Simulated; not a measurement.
Runs of the program on NbB2. Symmetry: P6/mmm, No. 191, hexagonal system. The conventional cell has a = 3.086 Å, b = 3.086 Å, c = 3.306 Å, α = 90.00°, β = 90.00°, γ = 120.00°. Around Nb (site symmetry 6/mmm) lie 12 B at 2.43 Å. B (site symmetry -6m2) has 3 B at 1.78 Å as nearest neighbours.

| task | level | potentials or basis | spin | U | fixed moment (μB) | cell | k mesh | cutoff (eV) | smearing | start of the occupations | double counting | hubbard projectors | scf lower state search | scf mixing preconditioner | basis error allowed | other keys | mesh quality | gap on the mesh (eV) | pressure (GPa) |
| --- | --- | --- | --- | --- | --- | --- | --- | --- | --- | --- | --- | --- | --- | --- | --- | --- | --- | --- | --- |
| density of states | PBE+U | all-electron LAPW, relativistic spinors | SOC, no magnetisation | Nb d U = 3 eV | - | cell stretched | 8 × 8 × 6 | 288 | fermi-dirac 0.15 eV | auto | fll | atomic | off | kerker | 0.0005 eV/atom | scf.lower_state_search = off; scf.mixing.preconditioner = kerker | coarse | none | -41.5 |
| single point | PBE | all-electron LAPW, scalar-relativistic | off | - | - | as given | 6 × 6 × 5 | 271 | fermi-dirac 0.02 eV | - | - | - | - | - | 0.002 eV/atom | - | coarse | none | 6.8 |
| single point | PBE | all-electron LAPW, scalar-relativistic | off | - | - | as given | 6 × 6 × 5 | 271 | fermi-dirac 0.03 eV | - | - | - | - | - | 0.002 eV/atom | - | coarse | none | 6.8 |
| single point | r2SCAN | all-electron LAPW, scalar-relativistic | collinear, random start | - | 1.0 | volume scaled by 1.08 | 10 × 10 × 8 | 311 | fermi-dirac 0.01 eV | - | - | - | - | - | 0.0005 eV/atom | - | not flagged | - | (a) |
| single point | PBEsol+D3(BJ)+ATM+U | all-electron LAPW, relativistic spinors | non-collinear, ferromagnetic start, SOC | Nb d U = 1 eV | - | cell strained at random at fixed volume | 6 × 6 × 4 | 346 | cold 0.025 eV | auto | fll | atomic | - | - | 0.0005 eV/atom | - | coarse | none | -6.5 |

Task: Fill in the values left out.

Result: (a) -11.9.

Caveats: some runs use coarse meshes; the k mesh is thin for a metal, which can move the energy by tens of meV per atom (some runs); U is the effective U less J, on atomic orbitals that reach past the spheres (some runs); the U is typed as a test and isn't derived for this compound (some runs); U without spin polarisation on a metal has little footing (some runs); the total moment is fixed, so each spin has its own Fermi level (some runs); pairwise dispersion overbinds metals, which lowers pressure and volume (some runs); the starting moments weren't kept (some runs).

A k mesh can miss the band edges, and rows without SOC leave out spin-orbit coupling on Nb.

A gap of «none» marks a metal or a gap under the smearing width.

Time and hardware: 5 timed runs behind this (inputs of 3 atoms) took 1.5 to 73 s of wall time each (median 17 s), on 2 threads of Arm Neoverse V2 or Intel Xeon 6975P-C (Granite Rapids). For example: PBE single point (2 runs), 1.5 to 2 s each; r2SCAN single point, 17 s. Launch command: `dft run input.yaml --threads 2 --pin off --max-ram 6144MiB --backend cpu --events-out ev --progress --plain --runs-dir out`. The times give a sense of scale, and aren't a controlled comparison. The hosts were shared, so the times are rough. The program was a development build.
